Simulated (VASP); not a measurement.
Here is a VASP 6.6.1 calculation.

INCAR

```
SYSTEM = FeSi2
PREC = Accurate
ENCUT = 520
EDIFF = 1E-6
ISMEAR = 0
SIGMA = 0.02
LREAL = .FALSE.
LASPH = .TRUE.
NELM = 120
ALGO = Normal
ISIF = 2
LWAVE = .FALSE.
LCHARG = .TRUE.
ISPIN = 2
MAGMOM = 3 0 0
LORBIT = 11
LMAXMIX = 4
GGA = PE
LELF = .TRUE.
```

Contents of KPOINTS:

```
regular mesh
0
G
  10 10 5
  0 0 0
```

Contents of POSCAR:

```
FeSi2
1.0
    2.6840000000      0.0000000000      0.0000000000
    0.0000000000      2.6840000000      0.0000000000
    0.0000000000      0.0000000000      5.1280000000
Fe Si
1 2
Direct
    0.0000000000      0.0000000000      0.0000000000
    0.5000000000      0.5000000000      0.7300000000
    0.5000000000      0.5000000000      0.2700000000
```

Potentials or basis: VASP PAW PBE potentials, release 64 (Fe, Si).

Run with:

```bash
$ cat potpaw_PBE.64/Fe/POTCAR potpaw_PBE.64/Si/POTCAR > POTCAR
$ mpirun -np 1 vasp_std > vasp.out
```

Task: Predict the band gap on the k mesh.

Result: None (metal or under the smearing width).

Task: Estimate the largest force.

Result: 0.483 eV/Å.

Forces on the atoms (eV/Å):
```
Fe   0.000  0.000  0.000
Si   0.000  0.000 -0.483
Si   0.000  0.000  0.483
```

The VASP run behind this (3 atoms in its input) took 71 s (wall time) on one MPI rank of AMD EPYC 7R43 (Zen 3). The host was shared with other jobs.
